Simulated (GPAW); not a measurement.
Input of a GPAW 26.7.0 run:

run.py

```python
import json
import numpy as np
from ase.dft.bandgap import bandgap
from ase.io import read, write
from ase.units import GPa
from gpaw import GPAW, PW, setup_paths

setup_paths.insert(0, '.')

atoms = read('POSCAR')

calc = GPAW(mode=PW(600),
            xc='GGA_X_PW91+GGA_C_PW91',
            kpts={'size': (9, 9, 5), 'gamma': True},
            occupations={'name': 'fermi-dirac', 'width': 0.05},
            nbands=24,
            convergence={'density': 1e-05, 'energy': 1e-05},
            maxiter=150,
            txt='gpaw.txt')
atoms.calc = calc
energy = atoms.get_potential_energy()
forces = atoms.get_forces()
stress = atoms.get_stress()
calc.write('gs.gpw')
write('result.traj', atoms)
print(f'Energy: {energy:.6f} eV')
print('Forces (eV/A):')
print(forces.round(4))
print('Stress (GPa):', (stress / GPa).round(3))
print('Fermi level:', round(calc.get_fermi_level(), 4), 'eV')
print(f'Gap: {bandgap(calc)[0]:.4f} eV, direct: {bandgap(calc, direct=True)[0]:.4f} eV')

size = (14, 14, 8)
dense = calc.fixed_density(kpts={'size': size, 'gamma': True}, update_fermi_level=True,
                           convergence={'bands': 'CBM+2.0', 'eigenstates': 1e-7}, txt='dense.txt')
ef = dense.get_fermi_level()
index = np.round(dense.get_bz_k_points() * size).astype(int) % size
recip = 2 * np.pi * atoms.cell.reciprocal()
sheets = []
for s, e_kn in enumerate(dense.eigenvalues()):
    for n in range(e_kn.shape[1] - 2):
        if e_kn[:, n].min() < ef < e_kn[:, n].max():
            e = np.empty(size)
            e[tuple(index.T)] = e_kn[dense.get_bz_to_ibz_map(), n] - ef
            de = np.array([(np.roll(e, -1, c) - np.roll(e, 1, c)) * size[c] / 2 for c in range(3)])
            v = np.linalg.norm(np.einsum('vc,cxyz->vxyz', np.linalg.inv(recip), de), axis=0)
            w = np.exp(-(e / 0.1)**2) / (0.1 * np.pi**0.5)
            sheets.append({'spin': s, 'band': n, 'filled': (e < 0).mean(), 'dos': w.mean(), 'bottom': e.min(), 'top': e.max(),
                           'velocity': (w * v).sum() / w.sum() * 1.519267e5, 'slice': e[:, :, 0].round(3).tolist()})
            print(f'spin {s} band {n}: filled share {sheets[-1]["filled"]:.3f}, from {e.min():.3f} to {e.max():.3f} eV,',
                  f'{w.mean():.3f} states/eV, mean velocity {sheets[-1]["velocity"]:.3e} m/s')
print('Fermi level on the dense mesh:', round(ef, 4), 'eV,', len(sheets), 'sheets')
json.dump({'ef': ef, 'sheets': sheets}, open('fermi.json', 'w'))
```

Contents of POSCAR:

```
TiS2
1.0
    3.4120000000      0.0000000000      0.0000000000
   -1.7060000000      2.9548786777      0.0000000000
    0.0000000000      0.0000000000      5.6950000000
Ti S
1 2
Direct
    0.0000000000      0.0000000000      0.0000000000
    0.6666666667      0.3333333333      0.7500000000
    0.3333333333      0.6666666667      0.2500000000
```

Potentials or basis: PAW data sets generated in the run's folder for this functional, pw.

Command:

```sh
$ gpaw-setup -f GGA_X_PW91+GGA_C_PW91 S Ti
$ OMP_NUM_THREADS=1 python run.py
```

Task: What does it give for the band gap on the k mesh?

Result: None (metal or under the smearing width).

Task: What does it give for the largest force?

Result: 0.105 eV/Å.

Task: What does it give for the pressure?

Result: 0.2 GPa.

Forces in eV/Å, atoms in the order of the input:
```
Ti   0.000  0.000  0.000
S    0.000  0.000  0.105
S    0.000  0.000 -0.105
```

Time and hardware: the GPAW run behind this took 75 s (wall time) on one thread of AMD EPYC 7B13 (Zen 3). The host was shared with other jobs, which can slow a run.
